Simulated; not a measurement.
**Calculated electric field gradients for ZrSe3**

The cell is a COD entry, atoms as given.

Space group P2_1/m (No. 11); a = 5.4100, b = 3.7700, c = 9.4500 Å, β = 97.50°.

| site | Wyckoff | site symmetry | x | y | z |
| --- | --- | --- | --- | --- | --- |
| Zr | 2e | m | 0.7150 | 0.2500 | 0.3430 |
| Se3 | 2e | m | 0.8880 | 0.7500 | 0.1690 |
| Se5 | 2e | m | 0.4550 | 0.7500 | 0.1750 |
| Se7 | 2e | m | 0.7640 | 0.7500 | 0.5530 |

One atom of each set is listed.

Computed with an electronic-structure code: DFT, PBE, plane waves and PAW, scalar-relativistic, 420 eV cutoff, Γ-centred 8×12×5 k-points, Fermi–Dirac smearing 0.02 eV.

V_zz is the principal component of the electric field gradient with the largest magnitude, η = (V_xx − V_yy)/V_zz and C_Q = eQV_zz/h.

⁹¹Zr: I = 5/2, Q = -176.0 mb. Quadrupole moments are those of Pyykkö's year-2017 table.

```tsv
site	atoms	first shell	V_zz (10²¹ V/m²)	η	C_Q (MHz)
Zr	2	8 Se at 2.72–2.89 Å	-0.54	0.96	2.29
Se3	2	1 Se at 2.35 Å, 2 Zr at 2.74 Å	47.9	0.07	–
Se5	2	1 Se at 2.35 Å, 2 Zr at 2.73 Å	47.5	0.07	–
Se7	2	4 Zr at 2.72–2.89 Å	4.16	0.94	–
```

The structure holds Se–Se bonds (2.35 Å). At Se3 and Se5 V_zz points along its shortest bond, to Se (within 10°) in each case.

Se has no stable isotope with a ground-state quadrupole moment in the table, so no C_Q is given.

The largest force is 0.4 eV/Å, so the atoms aren't at the calculated equilibrium and relaxing them would move these values. Without spin–orbit coupling (the program notes it for Zr) the gradients can shift by some per cent, and by up to a factor of two, as the program warns. With a gap of 0.4 eV on this mesh, the gradients can still move by some per cent as the k-mesh gets denser. Where η is near 1 the sign of V_zz means little.

Hardware: 1 thread of Arm Neoverse V2 (aarch64; 8 cores open to the job, memory cap 3.0 GiB, no GPU), a shared host with a load of 0.8 a core. Wall time 2.7 min, CPU time 2.7 min, peak memory 1.4 GiB.
